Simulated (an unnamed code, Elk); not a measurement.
How settings move the results for As

```
As
1.0
     1.87975    1.08527    3.48577
    -1.87975    1.08527    3.48577
     0.00000   -2.17055    3.48577
As
2
Direct
  0.22754 0.22754 0.22754
  0.77246 0.77246 0.77246
```

Atoms are numbered in the order listed.

Conventional cell: a = 3.759 Å, b = 3.759 Å, c = 10.457 Å, α = 90.00°, β = 90.00°, γ = 120.00°. Around As (atom 1) lie 3 As at 2.52 Å.

Structure: COD 9009651, as refined from experiment and not relaxed.

Sphere radii of the base run: As 2.18 bohr.

Theory: Elk 11.2.3 with local patches, DFT, PBE, all-electron APW+lo, Dirac cores, scalar-relativistic bands.

Numerical set-up: a Γ-centred 9×9×9 k mesh, Fermi–Dirac smearing of 0.0272 eV, R·Kmax = 8 on the mean sphere radius, lmax = 10, no spin polarisation; the unnamed code's LAPW agrees with Elk's plain run of this crystal in finding no gap (where the two part, Elk's levels and gaps are left out). One setting is then changed at a time.

The energy still moves near the base value, so the base itself isn't converged in absolute energy; differences converge sooner.

```
    rgkmax  free energy less the base's (meV/atom)  As1 1s below the Fermi level (eV)  charge in the sphere of As1 (e)  loops  basis size at Γ
8.0 (base)                                     0.0                           11711.46                           30.810     16              281
         5                                    1407                           11710.98                           30.769     16               99
        10                                       ?                           11711.48                           30.811     16              511
       4.5                                       ?                           11710.87                           30.732     16               87
       7.5                                    39.9                           11711.45                           30.809     16              233
```

Q: What belongs in the row "4.5", column "free energy less the base's (meV/atom)"?

A: 2344.

Q: Fill in "free energy less the base's (meV/atom)" for the row "10".

A: -40.0.

Wall time with 2 atoms in the input: unnamed code, 65 s, on one thread (processor not recorded). Time covers all that its run computed. The unnamed code was a development build.
